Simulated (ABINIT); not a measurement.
Wanted: the native input for an ABINIT 10.8.3 (patched build) run.

- Task: single point
- Functional: PBE
- Potentials or basis: JTH PAW PBE v2.0
- Cutoff: 517 eV
- k mesh: 8 × 8 × 8
- Occupations: fermi-dirac, width 0.05 eV
- Spin: no spin polarisation
- Fine-grid cutoff: 1034.03 eV
- Exchange and correlation inside the PAW spheres: full angular mesh (pawxcdev 0, this build's default; the released program takes 1)

MgTe:

```
CELL_PARAMETERS angstrom
0.00000 2.97240 2.97240
2.97240 0.00000 2.97240
2.97240 2.97240 0.00000
ATOMIC_POSITIONS crystal
Te 0.50177 0.50354 0.50143
Mg 0.99776 0.99420 0.01661
```

The cell comes from a database or a generator and needn't be the stable form of this composition.

The cell isn't the ideal one: atoms moved at random, drawn with an rms of 0.05 Å.

These files were run (other wordings do the same):

run.abi

```
# Pseudopotentials
pp_dirpath "./"
pseudos "Te.GGA_PBE-JTH.xml, Mg.GGA_PBE-JTH.xml"

# Structure
acell 3*1.0
rprim
     0.0000000000     5.6170128999     5.6170128999
     5.6170128999     0.0000000000     5.6170128999
     5.6170128999     5.6170128999     0.0000000000
ntypat 2
znucl 52 12
natom 2
typat 1 2
xred
     0.5017750000     0.5035410000     0.5014250000
    -0.0022380000    -0.0058000000     0.0166140000
chkprim 0
chksymtnons 0
tolsym 1.0e-6

# Plane-wave basis
ecut 19.0
pawecutdg 38.0

# k points
kptopt 1
ngkpt 8 8 8
nshiftk 1
shiftk 0.0 0.0 0.0

# Exchange and correlation
ixc 11

# Bands and occupations
nband 12
occopt 3
tsmear 0.00183747

# SCF cycle
nstep 100
tolvrs 1.0e-9

# Output
iomode 3
prtwf 0
prtden 0
prteig 0
prtebands 0
```

Potentials or basis: JTH PAW PBE v2.0.

Run with:

```sh
$ abinit run.abi > log 2>&1
```

It gave:

The pressure is 0.7 GPa and the largest force is 0.089 eV/Å. The band gap on the k mesh is 0.41 eV, indirect (least direct gap 2.19 eV) and the valence electrons inside the program's atomic spheres are Te 3.21; Mg 8.17.

Caveat: spin-orbit coupling is left out, which moves the levels of the heavy elements.

It took 94 s on 1 thread of Arm Neoverse V2, on a shared host, peak memory 0.2 GiB.
